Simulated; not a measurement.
# Ag (Fm-3m): notebook

The runs below take Ag through single point, equation of state, with B3LYP5.

Program: an electronic-structure code. These are calculated values, not measurements. Logs are shortened: lines on timing, memory, paths and dates and some standing lists are left out, and cuts for length are marked.

### Step 1. Starting point

The structure is cubic, space group Fm-3m (No. 225). Conventional cell: a = 4.085 Å, b = 4.085 Å, c = 4.085 Å, α = 90.00°, β = 90.00°, γ = 90.00°. Around Ag (site symmetry m-3m) lie 12 Ag at 2.89 Å.

### Step 2. Single point, B3LYP5, 16.03 Å³/atom (volume scaled by 0.94)

The input, input.yaml:

```yaml
crystal:
  lattice:
    - [0.0, 2.0010495236, 2.0010495236]
    - [2.0010495236, 0.0, 2.0010495236]
    - [2.0010495236, 2.0010495236, 0.0]
  atoms:
    - { symbol: Ag, position: [0.0, 0.0, 0.0] }
hamiltonian:
  xc: b3lyp5
  pseudopotentials: { kind: paw }
kpoints:
  mp_grid: { grid: [6, 6, 6] }
scf:
  occupations: { method: fermi_dirac, width: 0.05 }
output:
  forces: true
  stress: true
  eigenvalues: true
```

Potentials or basis: built-in PAW.

On the command line:

```bash
dft run input.yaml --threads 2 --pin off --max-ram 5632MiB --backend cpu --events-out ev --progress --plain --runs-dir out
```

Output:

```text
Warning: output.stress: scf.convergence.dr2_threshold = 1e-7 eV (the SCF's general default) is looser than the 1e-10 eV advised for a printed stress (1e-10 eV for each atom of the cell: 1). What an SCF threshold leaves in a stress goes as its square root, and in the free energy as the threshold itself, and one threshold admits the most on a small cell: of the crystals measured, under no hybrid functional and no lock of the moments, on runs that ended without the residual-converged pass, on stresses that held no estimate of that error, the worst erred by over 100 MPa in a component at 1e-7 eV an atom and by under 5 at 1e-10. Set scf.convergence.dr2_threshold to 1e-10 eV or tighter. The threshold is an SCF's pass mark: one that does not reach it within its budget of iterations ends unconverged, or closes short of it on a stop that the run arms, and scf.convergence.dr2_threshold's page says what that costs each kind of run
Warning: output.stress: scf.exx.energy_threshold = 1e-6 eV is looser than the 1e-8 eV advised for a stress under a hybrid functional (1e-8 eV for each atom of the cell: 1). Every SCF of the exchange loop can meet its threshold on dr2 while the loop round them stops early: no threshold on dr2 bounds what that leaves in the stress. Set scf.exx.energy_threshold to 1e-8 eV or tighter. The threshold is the loop's pass mark: a loop that does not reach it within its budget of cycles ends unconverged, and scf.exx.energy_threshold's page has the law
Warning: RAYON_NUM_THREADS=2 ignored (pool sized by the plan → 2); use --threads N
Engine: dft, aarch64-unknown-linux-gnu
Pseudopotentials: kind: paw
Pseudopotential: Ag, paw, valence charge 19, recommended cutoff 420 eV (normal), Ag.paw
Functional definition: B3LYP5
  parameter a0 = 0.2
  parameter ax = 0.72
  parameter ac = 0.81
  exchange = (1 - a0 - ax)*slater_x + ax*b88_x + a0*exact_x
  correlation = (1 - ac)*vwn5_c + ac*lyp_c
Crystal: 1 atoms, lattice volume = 16.025 Å³
Basis set: ecut = 420 eV, 331 PW (Γ), exchange–correlation on 40×40×40 points (8 copies of the dense FFT grid, shifted against one another)
Bands: 14, of which v1, the nominal top of the filled ones, is band 10 counted from 1 (9 counted from 0)
Symmetry: 48 space group operations
Space group: Fm-3m (ITA 225), of the structure as read, at distance tolerance 2.5e-5 Å
k-points: 16 of 216
Non-local potential: Ag, projectors of the file, l = 0: 3, l = 1: 2, l = 2: 2, l = 3: 1
PAW form: soft (Blöchl's): semilocal exchange-correlation on the pseudo side does not see the compensation charge
PAW frozen core: Ag, regenerated for the run's functional, and the local potential with it (the file was generated under x = pbe(κ = 0.804, μ = 0.2195149727645171), c = pbe(β = 0.06672455060314922))
PAW one-centre angular grid: Ag, 590 points (default); XC on 64 Gauss nodes
Initial density: superposition of atomic densities (neutral atoms: chi_scale 0, normalization atom), corrected by the library's trained network
Initial wavefunctions: pseudopotential atomic-orbital guess
Functional: x = 0.1 slater + 0.9 b88, c = 0.19 vwn5 + 0.81 lyp, warm-up for x = 0.08 slater + 0.72 b88 + 0.2 exact, c = 0.19 vwn5 + 0.81 lyp
SCF iter   1: F=—  HF=-7595.915662 eV  |F-HF|=—  |Δ(HF+E_count)|=         —  Δρ=6.38e-3  dr2=5.22e-3  ethr=1.77e-3  ⟨swp⟩=6.9  Hψ=932  notcnv=0
preconditioner: auto → none  [insulator: Δε(μ)=0.821 eV  Ē_g=17.123 eV  σ=0.050 eV  W_gap=0.63  n_scr=8 (ndim 8)  ℏωp=30.8 eV  f_vac=0.000  D(μ)=1.05/eV (n_scr^D=14)]
SCF iter   2: F=—  HF=-7595.915376 eV  |F-HF|=—  |Δ(HF+E_count)|=   2.86e-4  Δρ=3.33e-3  dr2=6.77e-4  ethr=2.75e-5  ⟨swp⟩=3.1  Hψ=521  notcnv=0
SCF iter   3: F=—  HF=-7595.915350 eV  |F-HF|=—  |Δ(HF+E_count)|=   2.60e-5  Δρ=1.48e-3  dr2=1.79e-4  ethr=3.56e-6  ⟨swp⟩=3.0  Hψ=461  notcnv=0
SCF iter   4: F=—  HF=-7595.915395 eV  |F-HF|=—  |Δ(HF+E_count)|=   4.53e-5  Δρ=5.30e-4  dr2=2.17e-5  ethr=9.42e-7  ⟨swp⟩=2.1  Hψ=381  notcnv=0  defer=1
iter 5 solved again at ethr=3.59e-9 eV; its pass at ethr=1.14e-7 eV (dr2=6.83e-7 eV) is discarded
SCF iter   5: F=—  HF=-7595.915403 eV  |F-HF|=—  |Δ(HF+E_count)|=   7.64e-6  Δρ=9.10e-5  dr2=6.73e-7  ethr=3.59e-9  ⟨swp⟩=2.1  Hψ=773  notcnv=0  defer=1
SCF iter   6: F=—  HF=-7595.915403 eV  |F-HF|=—  |Δ(HF+E_count)|=   2.69e-7  Δρ=8.05e-6  dr2=5.45e-9  ethr=3.54e-9  ⟨swp⟩=3.1  Hψ=429  notcnv=0  defer=1
SCF iter   7: F=-7595.915403 eV  HF=-7595.915403 eV  |F-HF|=2.27e-11  |Δ(HF+E_count)|=   3.11e-9  Δρ=6.98e-7  dr2=1.89e-11  ethr=2.87e-11  ⟨swp⟩=3.1  Hψ=435  notcnv=0
SCF 1 converged in 7 iterations: F = -7595.915403 eV  dr2 = 1.89e-11
Initial density: handed on by an earlier stage of this run
Initial wavefunctions: those handed on with the density
Functional: x = 0.08 slater + 0.72 b88 + 0.2 exact, c = 0.19 vwn5 + 0.81 lyp
Frozen-core exchange: fock
iter 1 solved again at ethr=1.10e-4 eV; its pass at ethr=1.00e-1 eV (dr2=2.09e-2 eV) is discarded
SCF iter   1: F=—  HF=-7598.437844 eV  |F-HF|=—  |Δ(HF+E_count)|=         —  Δρ=1.17e-2  dr2=2.26e-2  ethr=1.10e-4  ⟨swp⟩=3.2  Hψ=929  notcnv=0
preconditioner: auto → none  [insulator: Δε(μ)=1.190 eV  Ē_g=19.518 eV  σ=0.050 eV  W_gap=0.63  n_scr=8 (ndim 8)  ℏωp=30.8 eV  f_vac=0.000  D(μ)=1.04/eV (n_scr^D=14)]
SCF iter   2: F=—  HF=-7598.431219 eV  |F-HF|=—  |Δ(HF+E_count)|=   6.62e-3  Δρ=4.83e-3  dr2=2.05e-3  ethr=1.10e-4  ⟨swp⟩=3.0  Hψ=535  notcnv=0
SCF iter   3: F=—  HF=-7598.430453 eV  |F-HF|=—  |Δ(HF+E_count)|=   7.66e-4  Δρ=1.44e-3  dr2=6.20e-4  ethr=8.78e-6  ⟨swp⟩=3.0  Hψ=465  notcnv=0
SCF iter   4: F=—  HF=-7598.430366 eV  |F-HF|=—  |Δ(HF+E_count)|=   8.66e-5  Δρ=1.09e-4  dr2=4.66e-4  ethr=7.25e-7  ⟨swp⟩=2.0  Hψ=378  notcnv=0
SCF iter   5: F=—  HF=-7598.433337 eV  |F-HF|=—  |Δ(HF+E_count)|=   2.97e-3  Δρ=1.24e-3  dr2=2.61e-4  ethr=5.04e-9  ⟨swp⟩=4.1  Hψ=776  notcnv=0
SCF iter   6: F=—  HF=-7598.433252 eV  |F-HF|=—  |Δ(HF+E_count)|=   8.48e-5  Δρ=4.93e-5  dr2=6.51e-6  ethr=5.04e-9  ⟨swp⟩=4.0  Hψ=691  notcnv=0
SCF iter   7: F=—  HF=-7598.433252 eV  |F-HF|=—  |Δ(HF+E_count)|=   9.70e-8  Δρ=2.14e-6  dr2=5.96e-6  ethr=1.99e-9  ⟨swp⟩=3.0  Hψ=431  notcnv=0
SCF iter   8: F=-7598.433285 eV  HF=-7598.433288 eV  |F-HF|=2.43e-6  |Δ(HF+E_count)|=   3.59e-5  Δρ=1.37e-4  dr2=3.17e-6  ethr=3.89e-12  ⟨swp⟩=4.9  Hψ=866  notcnv=0
SCF 2 stopped early in 8 iterations: F = -7598.433285 eV  dr2 = 3.17e-6
hybrid outer 1: dexx = +3.361e-3 eV, tail = 1.29e-5 eV
Frozen-core exchange: fock
SCF iter   1: F=—  HF=-7598.433277 eV  |F-HF|=—  |Δ(HF+E_count)|=         —  Δρ=8.47e-5  dr2=3.60e-6  ethr=3.40e-7  ⟨swp⟩=3.1  Hψ=496  notcnv=0
preconditioner: auto → none  [insulator: Δε(μ)=1.168 eV  Ē_g=19.413 eV  σ=0.050 eV  W_gap=0.63  n_scr=8 (ndim 8)  ℏωp=30.8 eV  f_vac=0.000  D(μ)=1.04/eV (n_scr^D=14)]
SCF iter   2: F=—  HF=-7598.433277 eV  |F-HF|=—  |Δ(HF+E_count)|=   1.03e-7  Δρ=2.30e-5  dr2=3.24e-6  ethr=2.42e-9  ⟨swp⟩=3.0  Hψ=520  notcnv=0
SCF iter   3: F=—  HF=-7598.433360 eV  |F-HF|=—  |Δ(HF+E_count)|=   8.30e-5  Δρ=7.30e-5  dr2=7.76e-7  ethr=1.24e-10  ⟨swp⟩=4.0  Hψ=635  notcnv=0
SCF iter   4: F=—  HF=-7598.433359 eV  |F-HF|=—  |Δ(HF+E_count)|=   2.41e-7  Δρ=1.46e-5  dr2=3.95e-8  ethr=1.24e-10  ⟨swp⟩=4.0  Hψ=587  notcnv=0
SCF iter   5: F=—  HF=-7598.433359 eV  |F-HF|=—  |Δ(HF+E_count)|=   7.65e-9  Δρ=6.23e-7  dr2=1.55e-8  ethr=1.18e-10  ⟨swp⟩=3.0  Hψ=454  notcnv=0
SCF iter   6: F=-7598.433359 eV  HF=-7598.433359 eV  |F-HF|=3.37e-9  |Δ(HF+E_count)|=   1.41e-7  Δρ=5.74e-6  dr2=4.63e-9  ethr=1.00e-12  ⟨swp⟩=4.0  Hψ=619  notcnv=0
SCF 3 converged in 6 iterations: F = -7598.433359 eV  dr2 = 4.63e-9
  Residual-converged pass: ⟨swp⟩=1.1  Hψ=225  notcnv=0  max |occ|·‖R‖ = 2.4e-6 eV (tolerance 2.4e-6 eV)  dr2=4.63e-9  dr2_onsite=4.79e-10  max |Δocc| = 4.4e-16
hybrid outer 2: dexx = +1.095e-7 eV, tail = 1.39e-8 eV, Δε = 3.98e-3 eV (about 1.67e-4 eV left of the loop's levels)
hybrid SCF converged: 2 outer / 14 inner (+7 warm-up), last move |dexx| = 1.10e-7 eV, tail = 1.39e-8 eV
Stability not checked: this state was not tested for a lower state beside it, because the functional holds exact exchange (a hybrid, or Hartree-Fock), whose exchange loop this test does not read (fock_operator; see scf.lower_state_search)
Free energy (F): -7598.433359 eV
Frozen-core exchange: fock
Harris-Foulkes:  -7598.433359 eV  (|F-HF|=3.37e-9)
Internal energy: -7598.426001 eV  (E = F + TS)
E sigma→0 (E₀):  -7598.429680 eV
Entropy (-TS):   -0.007359 eV (-7.359 meV/atom)
Fermi energy:    18.820643 eV
--- Per-component energies (eV) ---
  E_band       = -248.705584
  E_kinetic    = 530.952710
  E_local      = -2103.083987  (includes V_loc(G=0)·N_el)
  E_nonlocal   = 79.718548
  E_hartree    = 968.764636
  E_xc         = -150.159134
  E_vxc        = -190.103290  (∫ρ·V_xc dr)
  E_exx        = -70.253654  (= α·E_x^exact, valence–valence)
  E_paw        = -3876.410170  (= ΣΔE_a)
  E_vpaw       = -363.208281  (= ΣTr[D̂ρ^β])
  E_aug_tail   = 0.000269  (compensation charges beyond the density's cutoff)
  E_ewald      = -2977.607493
  E_core_change = -0.347725  (= ΣΔE_core)
  E_smearing   = -0.007359  (= −TS)
  E_closure    = 0.000000  (closes the sum)
  Σ components = -7598.433359   (vs F -7598.433359, Δ=0.00e0)
--- Forces (eV/Å), atoms counted from 1 ---
  atom   1  Ag    -0.00000000     0.00000000    -0.00000000
  max |Σ_I F_I| component: 5.75e-32 eV/Å
--- Stress (GPa, compression-positive) ---
       20.296804       0.000000       0.000000
       -0.000000      20.296804       0.000000
        0.000000      -0.000000      20.296804
  P = ⅓ Tr σ = 20.2968 GPa (202.968 kbar)
--- Band table (eV; the first three rows and the last of 16) ---
  k-point 0: bands = ["-77.4834", "-39.7714", "-39.7714", "-39.7714", "9.7835", "12.5548", "12.5548", "12.5548", "13.7480", "13.7480", "36.3205", "40.2458", "40.2458", "40.2458"]
  k-point 1: bands = ["-77.4768", "-39.8302", "-39.7806", "-39.7806", "10.6837", "12.4929", "12.7630", "12.7630", "13.7247", "13.7247", "35.0697", "37.3629", "40.7664", "40.7664"]
  k-point 2: bands = ["-77.4639", "-39.9485", "-39.7994", "-39.7994", "11.0484", "12.6787", "12.6787", "14.2912", "14.2912", "14.8718", "28.4901", "36.3979", "40.0136", "40.0136"]
  k-point 15: bands = ["-77.4489", "-39.9647", "-39.8983", "-39.8659", "11.2913", "11.4959", "13.3618", "14.0746", "15.0365", "23.9590", "27.3873", "28.4307", "29.2078", "41.1143"]
```

Wall time 9.2 s (2 threads of Arm Neoverse N1, shared host); peak memory 0.53 GiB.

Results:

```
Free energy            : -7598.4334 eV
Pressure               : 20.3 GPa
Band gap on the k mesh : none (metal or under the smearing width)
```

Caveat: the k mesh is coarse (spacing up to 0.45 Å⁻¹), so the values aren't converged, least of all with exact exchange; the PAW data sets come from PBE, with cores solved anew for the run's functional, which leaves a small shift of forces and pressure; the thresholds are loose for stress.

### Step 3. Single point, B3LYP5, 16.37 Å³/atom (volume scaled by 0.96)

input.yaml: that of step 2 with these lines changed.

```diff
@@ -2,5 +2,5 @@
   lattice:
-    - [0.0, 2.0010495236, 2.0010495236]
-    - [2.0010495236, 0.0, 2.0010495236]
-    - [2.0010495236, 2.0010495236, 0.0]
+    - [0.0, 2.0151418859, 2.0151418859]
+    - [2.0151418859, 0.0, 2.0151418859]
+    - [2.0151418859, 2.0151418859, 0.0]
   atoms:
```

Potentials or basis: built-in PAW.

On the command line:

```bash
dft run input.yaml --threads 2 --pin off --max-ram 5632MiB --backend cpu --events-out ev --progress --plain --runs-dir out
```

It took 9.5 s on 2 threads of Arm Neoverse N1, shared host; peak memory 0.53 GiB.

The run converged. Its results:

```
Free energy            : -7598.4727 eV
Pressure               : 16.8 GPa
Band gap on the k mesh : none (metal or under the smearing width)
```

Caveat: the k mesh is coarse (spacing up to 0.45 Å⁻¹), so the values aren't converged, least of all with exact exchange; the PAW data sets come from PBE, with cores solved anew for the run's functional, which leaves a small shift of forces and pressure; the thresholds are loose for stress.

### Step 4. Single point, B3LYP5, 16.71 Å³/atom (volume scaled by 0.98)

input.yaml: that of step 3 with these lines changed.

```diff
@@ -2,5 +2,5 @@
   lattice:
-    - [0.0, 2.0151418859, 2.0151418859]
-    - [2.0151418859, 0.0, 2.0151418859]
-    - [2.0151418859, 2.0151418859, 0.0]
+    - [0.0, 2.0290398554, 2.0290398554]
+    - [2.0290398554, 0.0, 2.0290398554]
+    - [2.0290398554, 2.0290398554, 0.0]
   atoms:
```

On the command line:

```bash
dft run input.yaml --threads 2 --pin off --max-ram 5632MiB --backend cpu --events-out ev --progress --plain --runs-dir out
```

Wall time 9 s (2 threads of Arm Neoverse N1, shared host); peak memory 0.53 GiB.

The run converged. Its results:

- Free energy: -7598.5051 eV
- Pressure: 13.7 GPa
- Band gap on the k mesh: none (metal or under the smearing width)

Caveat: the k mesh is coarse (spacing up to 0.45 Å⁻¹), so the values aren't converged, least of all with exact exchange; the PAW data sets come from PBE, with cores solved anew for the run's functional, which leaves a small shift of forces and pressure; the thresholds are loose for stress.

### Step 5. Single point, B3LYP5, 17.05 Å³/atom

The input, input.yaml:

```yaml
crystal:
  lattice:
    - [0.0, 2.04275, 2.04275]
    - [2.04275, 0.0, 2.04275]
    - [2.04275, 2.04275, 0.0]
  atoms:
    - { symbol: Ag, position: [0.0, 0.0, 0.0] }
hamiltonian:
  xc: b3lyp5
  pseudopotentials: { kind: paw }
kpoints:
  mp_grid: { grid: [6, 6, 6] }
scf:
  occupations: { method: fermi_dirac, width: 0.05 }
output:
  forces: true
  stress: true
  eigenvalues: true
  write_density: true
  write_potential: true
  elf: true
  volumetric_format: npy
```

On the command line:

```bash
dft run input.yaml --threads 2 --pin off --max-ram 5632MiB --backend cpu --events-out ev --progress --plain --runs-dir out
```

Run time: 12 s. Hardware: 2 threads of Arm Neoverse N1, shared host; peak memory 0.56 GiB.

The run converged. Its results:

```
Free energy            : -7598.5340 eV
Pressure               : 12.1 GPa
Band gap on the k mesh : none (metal or under the smearing width)
```

Caveat: the k mesh is coarse (spacing up to 0.44 Å⁻¹), so the values aren't converged, least of all with exact exchange; the PAW data sets come from PBE, with cores solved anew for the run's functional, which leaves a small shift of forces and pressure; the thresholds are loose for stress.

### Step 6. Single point, B3LYP5, 17.39 Å³/atom (volume scaled by 1.02)

The input, input.yaml:

```yaml
crystal:
  lattice:
    - [0.0, 2.05627854, 2.05627854]
    - [2.05627854, 0.0, 2.05627854]
    - [2.05627854, 2.05627854, 0.0]
  atoms:
    - { symbol: Ag, position: [0.0, 0.0, 0.0] }
hamiltonian:
  xc: b3lyp5
  pseudopotentials: { kind: paw }
kpoints:
  mp_grid: { grid: [6, 6, 6] }
scf:
  occupations: { method: fermi_dirac, width: 0.05 }
output:
  forces: true
  stress: true
  eigenvalues: true
```

Potentials or basis: built-in PAW.

On the command line:

```bash
dft run input.yaml --threads 2 --pin off --max-ram 5632MiB --backend cpu --events-out ev --progress --plain --runs-dir out
```

Wall time 11 s (2 threads of Arm Neoverse N1, shared host); peak memory 0.58 GiB.

Results (log left out):

```
Free energy            : -7598.5571 eV
Pressure               : 9.6 GPa
Band gap on the k mesh : none (metal or under the smearing width)
```

Caveat: the k mesh is coarse (spacing up to 0.44 Å⁻¹), so the values aren't converged, least of all with exact exchange; the PAW data sets come from PBE, with cores solved anew for the run's functional, which leaves a small shift of forces and pressure; the thresholds are loose for stress.

### Step 7. Single point, B3LYP5, 17.73 Å³/atom (volume scaled by 1.04)

input.yaml: that of step 6 with these lines changed.

```diff
@@ -2,5 +2,5 @@
   lattice:
-    - [0.0, 2.05627854, 2.05627854]
-    - [2.05627854, 0.0, 2.05627854]
-    - [2.05627854, 2.05627854, 0.0]
+    - [0.0, 2.0696313722, 2.0696313722]
+    - [2.0696313722, 0.0, 2.0696313722]
+    - [2.0696313722, 2.0696313722, 0.0]
   atoms:
```

On the command line:

```bash
dft run input.yaml --threads 2 --pin off --max-ram 5632MiB --backend cpu --events-out ev --progress --plain --runs-dir out
```

It took 9.6 s on 2 threads of Arm Neoverse N1, shared host; peak memory 0.57 GiB.

The run converged. Its results:

| Quantity | Value |
| --- | --- |
| Free energy | -7598.5752 eV |
| Pressure | 7.4 GPa |
| Band gap on the k mesh | none (metal or under the smearing width) |

Caveat: the k mesh is coarse (spacing up to 0.44 Å⁻¹), so the values aren't converged, least of all with exact exchange; the PAW data sets come from PBE, with cores solved anew for the run's functional, which leaves a small shift of forces and pressure; the thresholds are loose for stress.

### Step 8. Single point, B3LYP5, 18.07 Å³/atom (volume scaled by 1.06)

input.yaml: that of step 7 with these lines changed.

```diff
@@ -2,5 +2,5 @@
   lattice:
-    - [0.0, 2.0696313722, 2.0696313722]
-    - [2.0696313722, 0.0, 2.0696313722]
-    - [2.0696313722, 2.0696313722, 0.0]
+    - [0.0, 2.082814093, 2.082814093]
+    - [2.082814093, 0.0, 2.082814093]
+    - [2.082814093, 2.082814093, 0.0]
   atoms:
```

On the command line:

```bash
dft run input.yaml --threads 2 --pin off --max-ram 5632MiB --backend cpu --events-out ev --progress --plain --runs-dir out
```

It took 9.5 s on 2 threads of Arm Neoverse N1, shared host; peak memory 0.59 GiB.

Results (log left out):

```yaml
Free_energy: -7598.5888 eV
Pressure: 5.4 GPa
Band_gap_on_the_k_mesh: none (metal or under the smearing width)
```

Caveat: the k mesh is coarse (spacing up to 0.44 Å⁻¹), so the values aren't converged, least of all with exact exchange; the PAW data sets come from PBE, with cores solved anew for the run's functional, which leaves a small shift of forces and pressure; the thresholds are loose for stress.

### Step 9. Equation of state, B3LYP5

Potentials or basis: built-in PAW.

This step only gathers the single runs of the series.

What came out:

| Property | Result |
| --- | --- |
| Equilibrium volume | 18.96 Å³/atom (rough: see the caveat) |
| Bulk modulus | 106 GPa (rough) |

Energy against volume, from the lowest point:
```tsv
volume (Å³/atom)	energy (meV/atom)
16.025	155.40
16.366	116.02
16.707	83.71
17.048	54.75
17.389	31.63
17.730	13.60
18.071	0.00
```

Caveat: the k mesh is coarse (spacing up to 0.44 Å⁻¹), so the values aren't converged, least of all with exact exchange; the potentials were made for another functional, which shifts forces and pressure; the fit is doubtful: noisy points or a state that changes with volume; the minimum lies near or beyond the end of the volumes run.
